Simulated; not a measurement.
# 4 guesses for B₃Ru₂ and where they end

Method: DFT PBE, scalar-relativistic, plane waves, PAW. Settings: cutoff 420 eV, Γ-centred meshes spaced at most about 0.3 Å⁻¹, and about 0.25 Å⁻¹ or finer for metals (2π included), Gaussian smearing. No spin polarisation in the final relaxations.

Each guess was relaxed in cell and atoms at zero pressure, within the symmetry of its start. Temperature and zero-point effects are left out. Coordination counts B atoms around Ru (those within 1.25 times the shortest such distance or 1.15 times the sum of covalent radii; a plus sign parts nearer from farther groups).

```json
{"guess": "1", "made from": "random cell", "start group": "I4/mmm", "V start (Å³/atom)": "11.9", "end group": "I4/mmm", "V end (Å³/atom)": "9.6", "coordination at the end": "Ru 2+4", "gap on mesh (eV)": "0", "E over the lowest end (meV/atom)": "668"}
{"guess": "2", "made from": "random cell", "start group": "Cmmm", "V start (Å³/atom)": "10.6", "end group": "Cmmm", "V end (Å³/atom)": "11.5", "coordination at the end": "Ru 2+2", "gap on mesh (eV)": "0", "E over the lowest end (meV/atom)": "961"}
{"guess": "3", "made from": "random cell", "start group": "Fmmm", "V start (Å³/atom)": "11.4", "end group": "?", "V end (Å³/atom)": "?", "coordination at the end": "?", "gap on mesh (eV)": "?", "E over the lowest end (meV/atom)": "?"}
{"guess": "4", "made from": "a cell as deposited in COD", "start group": "P6_3/mmc", "V start (Å³/atom)": "9.4", "end group": "P6_3/mmc", "V end (Å³/atom)": "9.5", "coordination at the end": "Ru 7", "gap on mesh (eV)": "0", "E over the lowest end (meV/atom)": "0"}
```

Guess 3 as it starts:

```xyz
5
Lattice="0.0000 3.4071 3.8146 2.1950 0.0000 3.8146 2.1950 3.4071 0.0000" Properties=species:S:1:pos:R:3 pbc="T T T"
B     2.1950    1.7036    1.9073
B     0.0000    1.7036    1.9073
B     2.1950    3.4071    3.8146
Ru    1.0975    1.7036    3.8146
Ru    1.0975    1.7036    0.0000
```

Q: Fill in the missing row: what does this guess relax into, and where does it rank?

A: It ends in space group Fmmm (No. 69), with a = 5.757 Å, b = 6.105 Å, c = 6.306 Å, 11.1 Å³/atom and no gap. It lies 0.68 eV/atom over the lowest end, above guess 1 and below guess 2. Counting B atoms around Ru, this end has Ru 6 and the lowest (guess 4) has Ru 7. The lowest (guess 4) holds B–B nets (shortest 1.86 Å); in this end the shortest B–B distance is 2.19 Å, near bonding range too.

```cif
data_structure
_symmetry_space_group_name_H-M 'Fmmm'
_symmetry_Int_Tables_number 69
_cell_length_a 5.7572
_cell_length_b 6.1053
_cell_length_c 6.3065
_cell_angle_alpha 90.000
_cell_angle_beta 90.000
_cell_angle_gamma 90.000
_cell_volume 221.67
loop_
_atom_site_label
_atom_site_type_symbol
_atom_site_symmetry_multiplicity
_atom_site_Wyckoff_symbol
_atom_site_fract_x
_atom_site_fract_y
_atom_site_fract_z
_atom_site_occupancy
B1 B 8 c 0.00000 0.75000 0.25000 1
B2 B 4 b 0.50000 0.00000 0.00000 1
Ru1 Ru 8 e 0.75000 0.25000 0.00000 1
```

The zero of energy is the elements' standard structures at the same level; no fitted shifts are applied.

Q: Is the lowest end bound against the elements?

A: Yes: its formation energy is −0.33 eV/atom. A negative formation energy is needed for stability but isn't enough: competing phases decide.

For metals, differences of a few meV/atom aren't resolved. Cells relaxed within their symmetry can be saddle points. Some types were kept out of the candidates beforehand, so the set may lack a known form.

Time and hardware: 4 of the runs behind this (PBE cell relaxation; inputs of 5 to 10 atoms) took 31 to 73 s of wall time each, on one thread of Intel Xeon 6975P-C (Granite Rapids). Launch command: `dft run input.yaml --threads 1 --pin off --max-ram 2560MiB --backend cpu --events-out ev --progress --plain --runs-dir out`. The hosts were shared with other jobs. The program was a development build.
